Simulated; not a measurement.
input.yaml

```yaml
crystal:
  lattice:
    - [3.969, 0.0, 0.0]
    - [0.0, 3.969, 0.0]
    - [0.0, 0.0, 3.969]
  atoms:
    - { symbol: Sc, position: [0.0, 0.0, 0.0] }
    - { symbol: Pd, position: [0.0, 0.5, 0.5] }
    - { symbol: Pd, position: [0.5, 0.0, 0.5] }
    - { symbol: Pd, position: [0.5, 0.5, 0.0] }
basis:
  ecutwfc: 500
kpoints:
  mp_grid: { grid: [4, 4, 4] }
hamiltonian:
  xc: r2scan
scf:
  occupations: { method: gaussian, width: 0.1 }
output:
  forces: true
  stress: true
  eigenvalues: true
```

Run as
```bash
dft run input.yaml --threads 1 --pin off --max-ram 2560MiB --backend cpu --events-out ev --progress --plain --runs-dir out
```

Level of theory: DFT r2SCAN, scalar-relativistic, plane waves, PAW.

Abridged output:

```
Pseudopotentials: kind: paw
Pseudopotential: Sc, paw, valence charge 11, recommended cutoff 500 eV (meta_gga)
Pseudopotential: Pd, paw, valence charge 18, recommended cutoff 500 eV (meta_gga)
Functional definition: r2SCAN
Crystal: 4 atoms, lattice volume = 62.524 Å³
Basis set: ecut = 500 eV, 1575 PW (Γ), exchange–correlation on 120×120×120 points (64 copies of the dense FFT grid, shifted against one another)
Bands: 39, of which v1, the nominal top of the filled ones, is band 33 counted from 1 (32 counted from 0)
Symmetry: 48 space group operations
Space group: Pm-3m (ITA 221), of the structure as read, at distance tolerance 4.0e-5 Å
k-points: 10 of 64
Initial density: superposition of atomic densities (neutral atoms: chi_scale 0, normalization atom), corrected by the library's trained network
Initial wavefunctions: pseudopotential atomic-orbital guess
Functional: x = r2scan, c = r2scan; τ floored in thin density (d = 2e-4 eV/Å³)
SCF iter   1: F=—  HF=-23101.421323 eV  |F-HF|=—  |Δ(HF+E_count)|=         —  Δρ=2.66e-2  dr2=5.98e-1  dr2_τ=4.74e-2  ethr=1.77e-3  ⟨swp⟩=5.2  Hψ=1340  notcnv=0
SCF iter   2: F=—  HF=-23101.404321 eV  |F-HF|=—  |Δ(HF+E_count)|=   1.70e-2  Δρ=1.13e-2  dr2=4.40e-2  dr2_τ=1.82e-2  ethr=9.21e-4  ⟨swp⟩=2.4  Hψ=639  notcnv=0  defer=15
SCF iter   3: F=—  HF=-23101.401676 eV  |F-HF|=—  |Δ(HF+E_count)|=   2.65e-3  Δρ=4.90e-3  dr2=7.75e-3  dr2_τ=2.92e-4  ethr=6.77e-5  ⟨swp⟩=2.0  Hψ=570  notcnv=0  defer=5
automatic band count: iteration 3 solves 38 bands in place of 39: the levels show a gap, and the empty bands left out lie too high to hold charge; the band table lists the bands solved (type scf.n_extra_bands for more)
SCF iter   4: F=—  HF=-23101.401318 eV  |F-HF|=—  |Δ(HF+E_count)|=   3.58e-4  Δρ=1.02e-3  dr2=4.29e-4  dr2_τ=3.49e-5  ethr=1.19e-5  ⟨swp⟩=2.6  Hψ=655  notcnv=0  defer=5
SCF iter   5: F=—  HF=-23101.401502 eV  |F-HF|=—  |Δ(HF+E_count)|=   1.83e-4  Δρ=2.82e-4  dr2=4.89e-5  dr2_τ=3.07e-6  ethr=6.59e-7  ⟨swp⟩=2.0  Hψ=525  notcnv=0  defer=5
SCF iter   6: F=—  HF=-23101.401536 eV  |F-HF|=—  |Δ(HF+E_count)|=   3.42e-5  Δρ=8.81e-5  dr2=5.77e-6  dr2_τ=2.13e-7  ethr=7.52e-8  ⟨swp⟩=2.0  Hψ=540  notcnv=0  defer=5
SCF iter   7: F=—  HF=-23101.401541 eV  |F-HF|=—  |Δ(HF+E_count)|=   5.05e-6  Δρ=2.24e-5  dr2=3.35e-7  dr2_τ=7.86e-9  ethr=8.88e-9  ⟨swp⟩=2.0  Hψ=539  notcnv=0  defer=5
SCF iter   8: F=-23101.401541 eV  HF=-23101.401541 eV  |F-HF|=3.21e-8  |Δ(HF+E_count)|=   3.01e-7  Δρ=8.22e-6  dr2=6.87e-8  dr2_τ=2.34e-9  ethr=1.54e-10  ⟨swp⟩=5.9  Hψ=1412  notcnv=0
SCF 1 converged in 8 iterations: F = -23101.401541 eV  dr2 = 6.87e-8
SCF converged after 8 iterations
Free energy (F): -23101.401541 eV
Harris-Foulkes:  -23101.401541 eV  (|F-HF|=3.21e-8)
Internal energy: -23101.392670 eV  (E = F + TS)
E sigma→0 (E₀):  -23101.397105 eV
Entropy (-TS):   -0.008871 eV (-2.218 meV/atom)
Fermi energy:    17.904494 eV
--- Per-component energies (eV) ---
  E_band       = -656.371949
  E_kinetic    = 1813.192708
  E_local      = -6436.089707  (includes V_loc(G=0)·N_el)
  E_nonlocal   = 730.511690
  E_hartree    = 2592.548209
  E_xc         = -584.695294
  E_vxc        = -845.807376  (∫ρ·V_xc dr)
  E_paw        = -12280.114260  (= ΣΔE_a)
  E_vpaw       = -1165.163757  (= ΣTr[D̂ρ^β])
  E_aug_tail   = 0.000327  (compensation charges beyond the density's cutoff)
  E_vtau       = 61.873887  (kinetic-family band-sum trace: ∫τ·v_τ [+ j·A + Jᵃ·Aᵃ] dr)
  E_ewald      = -8935.151592
  E_core_change = -1.594752  (= ΣΔE_core)
  E_smearing   = -0.008871  (= −TS)
--- Forces (eV/Å), atoms counted from 1 ---
  atom   1  Sc     0.00000000     0.00000000     0.00000000
  atom   2  Pd     0.00000000     0.00000000     0.00000000
  atom   3  Pd     0.00000000     0.00000000     0.00000000
  atom   4  Pd     0.00000000     0.00000000     0.00000000
--- Stress (GPa, compression-positive) ---
        0.469156       0.000000       0.000000
        0.000000       0.469156       0.000000
        0.000000       0.000000       0.469156
  P = ⅓ Tr σ = 0.4692 GPa (4.692 kbar)
--- Band table (eV; the first three rows and the last of 10) ---
  k-point 0: bands = ["-68.6668", "-68.6213", "-68.6213", "-33.7383", "-33.6721", "-33.6721", "-33.6721", "-33.5627", "-33.5627", "-33.5627", "-33.3988", "-33.3988", "-33.3988", "-11.3703", "-11.3703", "-11.3703", "10.8591", "12.6148", "12.7111", "12.7111", "13.0187", "13.0187", "13.0187", "15.3554", "15.3554", "15.3554", "16.7197", "16.7197", "17.3910", "17.8536", "17.8536", "17.8536", "20.8742", "20.8742", "21.3215", "21.3215", "21.3215", "21.8618"]
  k-point 1: bands = ["-68.6610", "-68.6270", "-68.6212", "-33.7962", "-33.6536", "-33.6536", "-33.5917", "-33.5688", "-33.5688", "-33.5641", "-33.4224", "-33.4113", "-33.4113", "-11.3931", "-11.3733", "-11.3733", "11.5978", "12.9866", "13.0044", "13.2282", "13.2630", "13.4249", "13.4249", "15.0293", "15.4793", "15.4793", "16.2989", "16.6916", "16.6916", "16.7262", "16.9800", "17.8546", "18.4723", "20.2793", "20.2793", "20.5556", "21.1296", "21.8069"]
  k-point 2: bands = ["-68.6516", "-68.6364", "-68.6212", "-33.8269", "-33.6274", "-33.6274", "-33.5818", "-33.5818", "-33.5655", "-33.5109", "-33.4738", "-33.4247", "-33.4247", "-11.4158", "-11.3762", "-11.3762", "12.8108", "13.3505", "13.4922", "13.6541", "14.0069", "14.3205", "14.3205", "14.5569", "14.9244", "14.9244", "15.7434", "16.0054", "16.0054", "16.1343", "16.1726", "16.8810", "17.8557", "19.6531", "19.6531", "20.2394", "20.7828", "21.7567"]
  k-point 9: bands = ["-68.6363", "-68.6363", "-68.6363", "-33.7342", "-33.6889", "-33.6889", "-33.6889", "-33.6749", "-33.4788", "-33.4788", "-33.4788", "-33.3713", "-33.3713", "-11.3930", "-11.3930", "-11.3930", "12.7699", "12.8473", "12.8473", "12.8473", "14.6962", "14.6962", "14.6962", "15.4419", "15.4419", "15.4419", "15.7545", "15.7545", "17.5007", "17.5007", "17.5007", "18.8778", "18.9271", "18.9271", "18.9271", "20.3948", "20.3948", "20.3948"]
```

The run converged.

The run took 3.4 s on 1 thread of Arm Neoverse V2, with other jobs on the host, peak memory 0.43 GiB.

The k mesh is coarse.